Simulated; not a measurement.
TiAu: the effect of functional

TiAu:

```
Au Ti
1.0
     3.32226    0.00000    0.00000
     0.00000    3.32226    0.00000
     0.00000    0.00000    6.10292
Au Ti
2 2
Direct
  0.50000 0.00000 0.63966
  0.00000 0.50000 0.36034
  0.50000 0.00000 0.13550
  0.00000 0.50000 0.86450
```

Measurements of this composition are mostly on another form, of space group No. 51.

Alike in all runs:

* Program: an electronic-structure code
* Task: band structure
* Potentials or basis: all-electron LAPW, scalar-relativistic
* Basis error allowed: 0.002 eV/atom
* k mesh: 8 × 8 × 5
* Occupations: fermi-dirac, width 0.05 eV
* Spin: no spin polarisation

**Question.** One run gave: pressure -3.7 GPa; largest force 0.02 eV/Å. Which functional did it use?
A. LDA
B. r2SCAN
C. PBEsol

**Answer.** C.

```csv
functional,cutoff,pressure (GPa),largest force (eV/Å)
PBEsol,244 eV,-3.7,0.02
LDA,243 eV,-8.1,0.07
r2SCAN,244 eV,-0.1,0.03
```

Not every run made on this cell is shown here.

Wall times with 4 atoms in the input: LDA band structure, 32 s; PBEsol band structure, 34 s; r2SCAN band structure, 37 s. They ran on 2 threads of AMD EPYC 7R43 (Zen 3). Each time covers all that its run computed. The hosts were shared, so the times are rough. The program was a development build.
